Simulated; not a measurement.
As:

```
CELL_PARAMETERS angstrom
1.82500 -5.50000 0.00000
1.82500 5.50000 0.00000
0.00000 0.00000 4.47000
ATOMIC_POSITIONS crystal
As 0.39000 0.61000 0.56000
As 0.89000 0.11000 0.94000
As 0.61000 0.39000 0.44000
As 0.11000 0.89000 0.06000
```

This isn't the form of As at room conditions, which is rhombohedral.

Base run:

```yaml
Program: an electronic-structure code
Functional: r2SCAN
Potentials_or_basis: all-electron LAPW, scalar-relativistic
Cutoff: 275 eV (chosen from the basis error)
Basis_error_allowed: 0.002 eV/atom
k_mesh: 8 × 8 × 6
Occupations: fermi-dirac, width 0.05 eV
Spin: no spin polarisation
```

Its results: band gap on the k mesh 0.19 eV, indirect (least direct gap 0.28 eV); pressure 1.4 GPa; largest force 0.379 eV/Å.

**Question.** The run is repeated on the same cell with these changes: functional from r2SCAN to PBEsol; potentials or basis from all-electron LAPW, scalar-relativistic to all-electron PAW datasets made for the crystal. What comes out?

**Answer.** Band gap on the k mesh 0.02 eV, indirect (least direct gap 0.09 eV); pressure -0.3 GPa; largest force 0.113 eV/Å.

Caveats: the mesh misses the band edges, which the band path finds closer together (some runs); the program warned that the printed levels may be off, so bands, gaps and densities of states are rough (some runs); the density of states is complete only up to the lowest level of the last band computed (some runs).

The runs don't all hold the same shells in valence.

Timing: of two timed runs behind this (inputs of 4 atoms), the shorter took 7.8 s of wall time and the longer 1.8 min, on 2 threads of Arm Neoverse N1 or Arm Neoverse V2. For example: r2SCAN band structure, 1.8 min. Launch command of the longer: `dft run input.yaml --threads 2 --pin off --max-ram 6144MiB --backend cpu --events-out ev --progress --plain --runs-dir out`. The hosts were shared, and the program was a development build.
